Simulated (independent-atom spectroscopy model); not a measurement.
## Electron backscattering and penetration of Cs₂GeF₆

Material: Cs₂GeF₆, density 4.136 g/cm³ (from a cell in the Crystallography Open Database). Monte Carlo simulation with 6000 electron tracks, free-atom Dirac elastic cross sections and the Joy-Luo stopping power; no straggling, secondaries or channelling.

Beam tilt 60° from the normal.

| beam (keV) | backscatter coefficient | mean exit energy / beam energy | depth holding 99 % of tracks (nm) | median deposition depth (nm) | radius holding 90 % of exits (nm) |
| --- | --- | --- | --- | --- | --- |
| 3 | 0.48 | 0.73 | 100 | 24 | 64 |
| 5 | 0.50 | 0.75 | 220 | 54 | 140 |
| 15 | 0.52 | 0.78 | 1300 | 330 | 810 |

Run: 0.45 s of CPU time on 1 thread of Intel(R) Xeon(R) Processor @ 2.60GHz (shared host), peak memory 0.87 GiB.
